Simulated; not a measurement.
Computed with an electronic-structure code, DFT PBE, scalar-relativistic, plane waves, PAW. Settings: cutoff 420 eV, Γ-centred meshes no coarser than 0.19 Å⁻¹ for metals and 0.3 Å⁻¹ for insulators (2π included), Gaussian smearing.

Temperature and zero-point effects are left out. Only the structures computed here compete, so a lower one can exist. The k mesh leaves about 4 meV/atom of noise in metals. No run is spin-polarised.

7 distinct structures were compared, and only named types are asked about.

Q: Which is lower for TiSi, the FeB (Ti on Fe sites) or the CuAu (L1_0) structure, and by how much?

A: The FeB (Ti on Fe sites) structure, by 252 meV/atom. It takes 14.9 Å³/atom against 14.5.

Q: Which is lower for TiSi, the FeB (Ti on Fe sites) or the rock salt structure, and by how much?

A: The FeB (Ti on Fe sites) structure, by 331 meV/atom. It takes 14.9 Å³/atom against 16.5.

Q: Which is lower for TiSi, the zinc blende or the rock salt structure, and by how much?

A: The rock salt structure, by 1043 meV/atom. It takes 16.5 Å³/atom against 24.3.

Time and hardware: 14 of the runs behind this (PBE cell relaxation; inputs of 2 to 8 atoms) took 8.6 s to 8.4 min of wall time each (median 54 s), on 1 to 2 threads of various AMD EPYC, Arm Neoverse and Intel Xeon processors. The hosts were shared with other jobs. The program was a development build.
